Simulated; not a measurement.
Ta2C, DFT, LDA, PAW with the program's default frozen-core files, scalar-relativistic, run on 1 thread of Arm Neoverse V2 on a shared host.

The cell comes from COD entry 8101059, which wasn't checked; take it as a given geometry. The listed cell was then made from it by scaling, straining or moving an atom.

Command: `dft run input.yaml --threads 1 --pin off --max-ram 4096MiB --backend cpu --events-out ev --progress --plain --runs-dir out`

```yaml
crystal:
  lattice:
    - [3.0424972154, 0.0, 0.0]
    - [-1.5212486077, 2.6348798795, 0.0]
    - [0.0, 0.0, 4.8454247282]
  atoms:
    - { symbol: Ta, position: [0.3333333333, 0.6666666667, 0.25201] }
    - { symbol: Ta, position: [0.6666666667, 0.3333333333, 0.74799] }
    - { symbol: C, position: [0.0, 0.0, 0.0] }
kpoints:
  mp_grid: { grid: [15, 15, 8] }
scf:
  occupations: { method: fermi_dirac, width: 0.03 }
hamiltonian:
  xc: lda
  pseudopotentials: { kind: paw }
output:
  forces: true
  stress: true
  eigenvalues: true
  efg: { contact_densities: true }
```

Question: How large is the problem that the program sets up?

Answer: 192 irreducible k-points, 749 plane waves at Γ, 19 bands.

Question: About how long does it take, and how much memory does it use?

Answer: 7.5 s of wall time for 6 SCF iterations, with a peak of 0.43 GiB. Times on shared machines scatter by tens of per cent.

Question: And the same cell and mesh by crystal-made all-electron datasets, asked for forces, stress, eigenvalues, efg, on the same hardware?

Answer: 92 s, peak memory 1.6 GiB.
